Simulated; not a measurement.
The system is BiClO.

```
Bi Cl O
1.0
     3.88551    0.00000    0.00000
     0.00000    3.88551    0.00000
     0.00000    0.00000    7.34890
Bi Cl O
2 2 2
Cartesian
  0.0000 1.9428 4.9308
  1.9428 0.0000 2.4181
  1.9428 0.0000 6.2671
  0.0000 1.9428 1.0818
  1.9428 1.9428 3.6745
  0.0000 0.0000 3.6745
```

- Program: an electronic-structure code
- Task: relaxation of cell and atoms
- Functional: BLYP
- Dispersion: D3(BJ)
- Potentials or basis: built-in PAW
- Cutoff: 420 eV (not typed: the program's choice for these potentials)
- k mesh: 7 × 7 × 4
- Occupations: fermi-dirac, width 0.05 eV
- Spin: no spin polarisation

At the start: volume 18.49 Å³/atom.

Q: Where does the relaxation end?

A: It ends after 8 steps and the volume is 18.76 Å³/atom (+1.5 %); space group P4/nmm (No. 129, to 0.05 Å).

The path:
| step | energy change (eV) | largest force (eV/Å) | volume (Å³) |
| --- | --- | --- | --- |
| 1 | 0.0000 | 0.6010 | 110.95 |
| 2 | -0.0187 | 0.4665 | 114.23 |
| 3 | -0.0394 | 0.0561 | 113.30 |
| 4 | -0.0422 | 0.0255 | 112.39 |
| 5 | -0.0421 | 0.0045 | 112.53 |
| 6 | -0.0454 | 0.0041 | 112.53 |
| 7 | -0.0454 | 0.0017 | 112.58 |
| 8 | -0.0455 | 0.0016 | 112.58 |

Final structure:
```
CELL_PARAMETERS angstrom
3.93170 0.00000 0.00000
0.00000 3.93170 0.00000
0.00000 0.00000 7.28262
ATOMIC_POSITIONS crystal
Bi 0.00000 0.50000 0.67537
Bi 0.50000 0.00000 0.32463
Cl 0.50000 0.00000 0.85875
Cl 0.00000 0.50000 0.14125
O 0.50000 0.50000 0.50000
O 0.00000 0.00000 0.50000
```

The cell as given is a measured one (18.49 Å³/atom); BLYP+D3(BJ) puts the equilibrium volume +1.5 % from it, thermal expansion not counted.

Caveat: the plane-wave basis is chosen anew once the cell has moved, so the energies of steps on either side of that aren't comparable; the PAW data sets come from PBE, with cores solved anew for the run's functional, which leaves a small shift of forces and pressure.

The BLYP+D3(BJ) cell relaxation behind this (6 atoms in its input) took 9.2 s of wall time on 2 threads of AMD EPYC 9R45 (Zen 5), with a peak memory of 0.51 GiB. Launch command: `dft run input.yaml --threads 2 --pin off --max-ram 5632MiB --backend cpu --events-out ev --progress --plain --runs-dir out`. The host was shared with other jobs. The program was a development build.
